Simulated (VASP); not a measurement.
Write the native input for VASP 6.6.1 that does the following.

```
Task                   : single point
Functional             : PBE
Dispersion             : D3(BJ)
Potentials or basis    : VASP PAW PBE potentials, release 64 (Cd, H, O)
Cutoff                 : 520 eV
k mesh                 : 9 × 9 × 6
Occupations            : gaussian, width 0.05 eV
Spin                   : no spin polarisation
Dipole correction      : no
Further INCAR settings : ALGO = Fast; EDIFF = 1e-06; NBANDS = 21
```

The structure of CdH2O2 lies in POSCAR:

```
CdH2O2
1.0
    3.5155259648      0.0000000000      0.0000000000
   -1.7577629824      3.0445347931      0.0000000000
    0.0000000000      0.0000000000      4.6429792900
Cd H O
1 2 2
Direct
    0.0359682033      0.0719364066      0.0259648705
    0.6666666667      0.3333333333      0.5509607200
    0.3333333333      0.6666666667      0.4490392800
    0.6666666667      0.3333333333      0.7593720000
    0.3333333333      0.6666666667      0.2406280000
```

The cell comes from a database or a generator and needn't be the stable form of this composition.

The cell isn't the ideal one: all Cd atoms moved -0.250 Å, as atom 1 towards its neighbour atom 4 (O) at 2.317 Å.

The input as run:

INCAR

```
ALGO     = Fast           # electronic algorithm
EDIFF    = 1E-6           # SCF threshold, eV
ENCUT    = 520            # plane-wave cutoff, eV
GGA      = PE             # functional
ISIF     = 2              # what is computed and relaxed
ISMEAR   = 0              # smearing method
IVDW     = 12             # dispersion correction
LASPH    = T              # aspherical terms in the spheres
LCHARG   = F              # write CHGCAR
LREAL    = F              # projectors in reciprocal space
LWAVE    = F              # write WAVECAR
NBANDS   = 21             # bands
NELM     = 100            # most SCF steps
PREC     = Accurate       # precision mode
SIGMA    = 0.05           # smearing width, eV
```

KPOINTS

```
k-points
0
Gamma
  9 9 6
```

Potentials or basis: VASP PAW PBE potentials, release 64 (Cd, H, O).

Run with:

```sh
$ cat potpaw_PBE.64/Cd/POTCAR potpaw_PBE.64/H/POTCAR potpaw_PBE.64/O/POTCAR > POTCAR
$ mpirun -np 1 vasp_std > vasp.out
```

It gave:

```yaml
Pressure: 4.8 GPa
Largest_force: 2.239 eV/Å
Band_gap_on_the_k_mesh: 1.73 eV, indirect (least direct gap 2.03 eV)
Dispersion_energy_per_atom: -0.131 eV
```

Caveat: an odd mesh through Γ misses points on the zone boundary, where band edges often lie; forces of over 1 eV/Å show positions far from the minimum, so gaps and moduli don't describe the material at rest.

Wall time 110 s on 1 thread of AMD EPYC 9R45 96-Core Processor (Zen 5), on a shared host, peak memory 0.26 GiB.
